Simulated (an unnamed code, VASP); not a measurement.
# TlCl in VASP and in the unnamed code

Contents of INCAR:

```
SYSTEM = TlCl
PREC = Accurate
ENCUT = 520
EDIFF = 1E-6
ISMEAR = -1
SIGMA = 0.05
LREAL = .False.
LASPH = .True.
NELM = 100
ALGO = Normal
ISIF = 2
LWAVE = .False.
LCHARG = .False.
GGA = RE
NBANDS = 17
```

File KPOINTS:

```
regular mesh
0
Gamma
  7 7 7
  0 0 0
```

Contents of POSCAR:

```
TlCl
1.0
    0.0000000000      3.2195507644      3.2195507644
    3.2195507644      0.0000000000      3.2195507644
    3.2195507644      3.2195507644      0.0000000000
Tl Cl
1 1
Direct
    0.0000000000      0.0000000000      0.0000000000
    0.5000000000      0.5000000000      0.5000000000
```

File KPOINTS_OPT:

```
path GXWKGLUWLK,UX
20
line-mode
reciprocal
 0.0000000000  0.0000000000  0.0000000000  G
 0.5000000000  0.0000000000  0.5000000000  X

 0.5000000000  0.0000000000  0.5000000000  X
 0.5000000000  0.2500000000  0.7500000000  W

 0.5000000000  0.2500000000  0.7500000000  W
 0.3750000000  0.3750000000  0.7500000000  K

 0.3750000000  0.3750000000  0.7500000000  K
 0.0000000000  0.0000000000  0.0000000000  G

 0.0000000000  0.0000000000  0.0000000000  G
 0.5000000000  0.5000000000  0.5000000000  L

 0.5000000000  0.5000000000  0.5000000000  L
 0.6250000000  0.2500000000  0.6250000000  U

 0.6250000000  0.2500000000  0.6250000000  U
 0.5000000000  0.2500000000  0.7500000000  W

 0.5000000000  0.2500000000  0.7500000000  W
 0.5000000000  0.5000000000  0.5000000000  L

 0.5000000000  0.5000000000  0.5000000000  L
 0.3750000000  0.3750000000  0.7500000000  K

 0.6250000000  0.2500000000  0.6250000000  U
 0.5000000000  0.0000000000  0.5000000000  X
```

input.yaml

```yaml
crystal:
  lattice:
    - [0.0, 3.2195507644, 3.2195507644]
    - [3.2195507644, 0.0, 3.2195507644]
    - [3.2195507644, 3.2195507644, 0.0]
  atoms:
    - { symbol: Tl, position: [0.0, 0.0, 0.0] }
    - { symbol: Cl, position: [0.5, 0.5, 0.5] }
hamiltonian:
  xc: revpbe
  pseudopotentials: { kind: paw }
kpoints:
  mp_grid: { grid: [7, 7, 7] }
  band_path:
    path:
      - [[0.0, 0.0, 0.0], [0.5, 0.0, 0.5], [0.5, 0.25, 0.75], [0.375, 0.375, 0.75], [0.0, 0.0, 0.0], [0.5, 0.5, 0.5], [0.625, 0.25, 0.625], [0.5, 0.25, 0.75], [0.5, 0.5, 0.5], [0.375, 0.375, 0.75]]
      - [[0.625, 0.25, 0.625], [0.5, 0.0, 0.5]]
    npoints: 14
scf:
  occupations: { method: fermi_dirac, width: 0.05 }
  n_extra_bands: 6
output:
  forces: true
  stress: true
  eigenvalues: true
  fatbands: true
```

The cell comes from a database or a generator and needn't be the stable form of this composition.

Alike in both runs: task band structure; functional revPBE; k mesh 7 × 7 × 7; occupations fermi-dirac, width 0.05 eV; no spin polarisation.

```csv
,VASP,unnamed code
version,VASP 6.6.1,unnamed code
potentials or method,"VASP PAW PBE potentials, release 64 (Tl_d, Cl)",unnamed-code PAW
plane-wave cutoff (eV),520,420
valence electrons in the cell,20,20
```

The unnamed code gave:

| Item | Value |
| --- | --- |
| gap on the k mesh at the Fermi level (eV) | 2.87 |
| least direct gap on the mesh (eV) | 2.87 |
| gap along the band path (eV) | 2.59 |
| pressure (GPa) | 2.2 |

**Question.** Estimate VASP's values.

**Answer.** gap on the k mesh at the Fermi level (eV): 2.88; least direct gap on the mesh (eV): 2.88; gap along the band path (eV): 2.59; pressure (GPa): 2.1.

Caveats: spin-orbit coupling is left out, which as a rule narrows the gap of such compounds by several tenths of an eV; the PAW data sets were made with another functional, which shifts forces and pressure a little (VASP); the mesh misses the band edges, which the band path finds closer together (VASP); the k mesh misses the band edges, so the gap on the mesh is wider than the one along the path (unnamed code); the PAW data sets come from PBE, with cores solved anew for the run's functional, which leaves a small shift of forces and pressure (unnamed code). revPBE gaps usually lie below the measured ones, often by a third to a half.

Run times:

- unnamed code: 3.4 s of wall time on 2 threads of an Arm Neoverse V1, started by `dft run input.yaml --threads 2 --pin off --max-ram 5632MiB --backend cpu --events-out ev --progress --plain --runs-dir out`.

Each time is that of a single run on a host shared with other jobs, which can slow it. A time includes anything else that the run computed. The unnamed code was a development build.
